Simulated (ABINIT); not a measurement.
# Ti2C: single point with PW91

The system is Ti2C.

```
CELL_PARAMETERS angstrom
1.54070 0.88952 4.81377
-1.54070 0.88952 4.81377
0.00000 -1.77905 4.81377
ATOMIC_POSITIONS crystal
Ti 0.75450 0.75450 0.75450
Ti 0.24550 0.24550 0.24550
C 0.50000 0.50000 0.50000
```

The cell comes from a database or a generator and needn't be the stable form of this composition.

* Program: ABINIT 10.8.3 (patched build)
* Task: single point
* Functional: PW91
* Potentials or basis: JTH PAW PBE v2.0
* Cutoff: 626 eV
* k mesh: 10 × 10 × 10
* Occupations: fermi-dirac, width 0.05 eV
* Spin: no spin polarisation

```json
{
 "Pressure": "0.8 GPa",
 "Largest force": "0.036 eV/Å",
 "Band gap on the k mesh": "none (metal or under the smearing width)",
 "Valence electrons inside the program's atomic spheres": "Ti 10.27; C 2.48"
}
```

Forces in eV/Å, atoms in the order of the input:
```
Ti   0.000  0.000 -0.036
Ti   0.000  0.000  0.036
C    0.000  0.000  0.000
```

Stress tensor (GPa, compression positive):
```
0.70 0.00 0.00
0.00 0.70 0.00
0.00 0.00 0.94
```

Levels at points of the mesh, in eV from the Fermi level:
```csv
k point,band 12,band 13,band 14,band 15,band 16,band 17
"(0.00, 0.00, 0.00)",-2.56,-2.02,0.47,0.47,0.99,1.90
"(0.50, 0.00, 0.00)",-2.45,-1.25,-0.96,0.13,1.80,2.66
"(0.50, 0.50, 0.00)",-2.62,-1.64,-0.87,0.87,2.44,2.82
"(0.50, 0.50, 0.50)",-2.41,-0.88,0.15,0.84,0.84,1.73
```

It took 4.5 min on 1 thread of Arm Neoverse V1 (shared host), peak memory 0.27 GiB.

Caveat: the PAW data sets were made with another functional, which shifts forces and pressure a little.
